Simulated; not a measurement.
## K2NaMoF6: reading a single point

```
CELL_PARAMETERS angstrom
0.00000 4.29764 4.29764
4.29764 0.00000 4.29764
4.29764 4.29764 0.00000
ATOMIC_POSITIONS crystal
K 0.25000 0.25000 0.25000
K 0.75000 0.75000 0.75000
Na 0.50000 0.50000 0.50000
F 0.76000 0.24000 0.24000
F 0.24000 0.76000 0.24000
F 0.24000 0.76000 0.76000
F 0.76000 0.24000 0.76000
F 0.24000 0.24000 0.76000
F 0.76000 0.76000 0.24000
Mo 0.00000 0.00000 0.00000
```

Single point with LDA, spin-orbit coupling. Cutoff 420 eV, PAW datasets, 7×7×7 Γ-centred k mesh, fermi-dirac filling (width 0.071 eV).

The state carries no moments; the state need not be the lowest.

**Charges.** Bader charges in e: K +0.89, Na +0.88, Mo +1.93, F -0.77. In the mean Mo gives up most and F takes most.
**Formation energy.** -2.64 eV an atom against the elements' usual phases (free molecules for gases, crystals otherwise, with no correction for O₂ or N₂), so it is bound against them; other compounds may still compete. Relaxing would lower it.
**Stress.** The pressure is -6.4 GPa (compression positive), so with the atoms held at these fractions the cell would first shrink.
**At the Fermi level.** It is a metal, with about 12 states/eV a cell as the mean within 0.25 eV of the Fermi level, mostly Mo d (83 %) and F p (15 %).
**Forces.** The largest is on F5 (and as large on other atoms): 0.56 eV/Å, components (0.00, -0.56, 0.00). It makes 0° with the line to a nearest neighbour, Mo10 at 2.06 Å, pointing towards it.

Origin: a database entry at a rescaled volume. Caveats: started without moments under time reversal, so no moment could form; correlation that this level lacks may open a gap in such a compound.

Cost: the run behind this (10 atoms in its input) took 34 s on 4 threads (processor not recorded). The program was a development build.
